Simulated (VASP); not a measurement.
MgSe: single point with PBE

Crystal: MgSe.

```
Mg Se
1.0
    -5.48710    5.48710    0.00000
    -5.48710    0.00000    5.48710
     0.00000    5.48710    5.48710
Mg Se
8 8
Direct
  0.98994 0.02291 0.00721
  0.47612 0.98111 0.04796
  0.98959 0.52987 0.97286
  0.98325 0.01634 0.48947
  0.48444 0.50109 0.01546
  0.49768 0.01206 0.48243
  0.98633 0.49299 0.51761
  0.49481 0.50476 0.48269
  0.71650 0.78848 0.74649
  0.21443 0.75660 0.75242
  0.76010 0.26941 0.72468
  0.77313 0.74882 0.22998
  0.22825 0.27249 0.74630
  0.23714 0.74021 0.25993
  0.74524 0.25410 0.24979
  0.27893 0.24830 0.24362
```

```yaml
Program: VASP 6.6.1
Task: single point
Functional: PBE
Potentials_or_basis: VASP PAW PBE potentials, release 64 (Mg, Se)
Cutoff: 520 eV
k_mesh: 2 × 2 × 2, shifted
Occupations: fermi-dirac, width 0.0689 eV
Spin: no spin polarisation
Dipole_correction: no
Further_INCAR_settings: LREAL = Auto; ALGO = Fast; EDIFF = 1e-06; NBANDS = 46
```

```yaml
Pressure: 2.3 GPa
Largest_force: 1.459 eV/Å
Band_gap_on_the_k_mesh: 2.32 eV, direct
```

Forces in eV/Å, atoms in the order of the input:
```
Mg   0.008 -0.357 -0.763
Mg  -0.552 -0.356 -0.540
Mg   0.565  0.015 -0.157
Mg   0.019  0.528  0.232
Mg  -0.789 -0.563 -0.506
Mg   0.511  0.608  0.107
Mg  -0.461 -0.301  0.145
Mg  -0.026  0.614  0.626
Se   0.463  0.093 -0.143
Se  -1.386  0.403 -0.213
Se   0.962 -0.161  0.376
Se   0.476 -0.046  0.567
Se   0.055  0.718 -0.172
Se  -0.263 -0.251  0.258
Se  -0.459 -0.127  0.073
Se   0.877 -0.817  0.110
```

Stress tensor (GPa, compression positive):
```
 3.19 -0.12 -0.04
-0.12  2.15 -0.04
-0.04 -0.04  1.47
```

Levels at points of the mesh, in eV from the valence-band top:
```tsv
k point	band 29	band 30	band 31	band 32	band 33	band 34	band 35	band 36
(0.25, 0.25, 0.25)	-0.59	-0.58	-0.14	-0.03	2.35	2.43	2.48	3.27
```

Wall time 3.3 min on 1 thread of Intel(R) Xeon(R) 6975P-C (Granite Rapids) (shared host), peak memory 0.54 GiB.

Caveat: forces of over 1 eV/Å show positions far from the minimum, so gaps and moduli don't describe the material at rest. A k mesh can miss the band edges.
